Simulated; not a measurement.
The system is SnAs.

```
Sn As
1.0
     0.00000    2.84050    2.84050
     2.84050    0.00000    2.84050
     2.84050    2.84050    0.00000
Sn As
1 1
Direct
  0.00000 0.00000 0.00000
  0.50000 0.50000 0.50000
```

- Program: an electronic-structure code
- Task: single point
- Functional: PBEsol
- Potentials or basis: built-in PAW
- Cutoff: 420 eV (not typed: the program's choice for these potentials)
- k mesh: 8 × 8 × 8
- Occupations: fermi-dirac, width 0.05 eV
- Spin: no spin polarisation

On this cell: pressure 1.4 GPa; largest force zero by symmetry; band gap on the k mesh none (metal or under the smearing width).

The same run follows on a disturbed copy (atoms moved at random, drawn with an rms of 0.05 Å):

```
Sn As
1.0
     0.00000    2.84050    2.84050
     2.84050    0.00000    2.84050
     2.84050    2.84050    0.00000
Sn As
1 1
Direct
  0.01115 0.00113 0.99703
  0.50723 0.49538 0.49176
```

Problem. What does the disturbed cell give?

Solution. The energy (extrapolated to zero smearing) moves by +1.0 meV/atom; pressure 1.4 GPa; largest force 0.085 eV/Å; band gap on the k mesh none (metal or under the smearing width).

Forces on the atoms (eV/Å):
```
Sn  -0.054 -0.045 -0.047
As   0.054  0.045  0.047
```

Caveats: the PAW data sets come from PBE, with cores solved anew for the run's functional, which leaves a small shift of forces and pressure.

Cost: of two timed runs behind this (PBEsol single point; inputs of 2 atoms), the shorter took 1.2 s of wall time and the longer 11 s, on one thread of Intel Xeon at 2.3 GHz. Launch command: `dft run input.yaml --threads 1 --pin off --max-ram 3584MiB --backend cpu --events-out ev --progress --plain --runs-dir out`. The hosts were shared with other jobs. The program was a development build.
